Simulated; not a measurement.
Runs of the program on MgAl2C2. It takes space group P-3m1 (No. 164, trigonal). The conventional cell has a = 3.377 Å, b = 3.377 Å, c = 5.817 Å, α = 90.00°, β = 90.00°, γ = 120.00°. Al (site symmetry 3m) is surrounded by 4 C at 2.06 to 2.08 Å. Around Mg (site symmetry -3m) lie 6 C at 2.49 Å. C (site symmetry 3m) has 4 Al at 2.06 to 2.08 Å as nearest neighbours.

```csv
task,level,cell,target pressure (GPa),gap on the mesh (eV),pressure (GPa),relaxed volume (Å³/atom)
relaxation of cell and atoms,PBEsol,relaxed to 20 GPa,20,1.73,20.0,-
relaxation of cell and atoms,PBEsol,relaxed to 30 GPa,30,1.71,30.0,-
relaxation of cell and atoms,PBEsol+D4,relaxed,-,1.76,0.0,11.23
single point,PBE,as given,-,1.66,(b),-
relaxation of cell and atoms,PBEsol,relaxed,-,(a),0.0,(c)
relaxation of cell and atoms,PBEsol+D3(BJ),relaxed,-,1.76,0.0,11.08
```

Alike in all rows: potentials or basis built-in PAW; no spin polarisation; k mesh 7 × 7 × 4; cutoff (eV) 420; smearing fermi-dirac 0.05 eV.

Question: Fill in the values left out.

Answer: (a) 1.77; (b) 3.1; (c) 11.40.

Caveats: odd divisions of the mesh miss points on the zone boundary, where band edges often lie, so the gap on the mesh can be too wide; the plane-wave basis is chosen anew once the cell has moved, so the energies of steps on either side of that aren't comparable (some runs); the PAW data sets come from PBE, with cores solved anew for the run's functional, which leaves a small shift of forces and pressure (some runs); the volume moved by over 15 % (some runs); forces of over 1 eV/Å show positions far from the minimum, so gaps and moduli don't describe the material at rest (some runs).

A k mesh can miss the band edges.

Wall times with 5 atoms in the input: PBE single point, 1.8 s; PBEsol+D3(BJ) cell relaxation, 14 s; PBEsol cell relaxation (3 runs), 11 to 15 s each; PBEsol+D4 cell relaxation, 18 s. They ran on 2 threads of Arm Neoverse N1. Launch command: `dft run input.yaml --threads 2 --pin off --max-ram 5632MiB --backend cpu --events-out ev --progress --plain --runs-dir out`. Each time covers all that its run computed. The hosts were shared, so the times are rough. The program was a development build.
